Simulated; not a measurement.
HfTeS:

```
Hf Te S
1.0
     3.81538    0.00000    0.00000
    -1.90769    3.30422    0.00000
     0.00000    0.00000    6.60612
Hf Te S
1 1 1
Direct
  0.33333 0.66667 0.02986
  0.00000 0.00000 0.74743
  0.66667 0.33333 0.22271
```

The cell comes from a database or a generator and needn't be the stable form of this composition.

```yaml
Program: an electronic-structure code
Task: single point
Functional: PBEsol
Potentials_or_basis: all-electron LAPW, scalar-relativistic
Cutoff: 254 eV (chosen from the basis error)
Basis_error_allowed: 0.001 eV/atom
k_mesh: 8 × 8 × 4
Occupations: fermi-dirac, width 0.05 eV
Spin: no spin polarisation
```

On this cell: pressure -1.9 GPa; largest force 0.134 eV/Å; band gap on the k mesh none (metal or under the smearing width).

The same run follows on a disturbed copy (atoms moved at random, drawn with an rms of 0.05 Å):

```
Hf Te S
1.0
     3.81538    0.00000    0.00000
    -1.90769    3.30422    0.00000
     0.00000    0.00000    6.60612
Hf Te S
1 1 1
Direct
  0.33126 0.66374 0.02746
  0.01087 0.02283 0.75131
  0.67482 0.32456 0.22423
```

Task: What changes?

Result: The energy (extrapolated to zero smearing) moves by +11.5 meV/atom; pressure -1.2 GPa; largest force 0.653 eV/Å; band gap on the k mesh none (metal or under the smearing width).

Forces on the atoms (eV/Å):
```
Hf   0.126  0.096  0.633
Te   0.091 -0.339 -0.449
S   -0.217  0.243 -0.184
```

Stress tensor (GPa, compression positive):
```
-2.83  0.34 -0.85
 0.34 -1.49  1.77
-0.85  1.77  0.57
```

Caveats: this functional lacks dispersion, which binds the layers, so the pressure and a relaxed spacing across them are unreliable (some runs).

The runs don't all hold the same shells in valence.

Run times: of two timed runs behind this (PBEsol single point; inputs of 3 atoms), the shorter took 28 s of wall time and the longer 1.9 min, on 2 threads of Arm Neoverse V1. Launch command: `dft run input.yaml --threads 2 --pin off --max-ram 8192MiB --backend cpu --events-out ev --progress --plain --runs-dir out`. The hosts were shared, so the times are rough. The program was a development build.
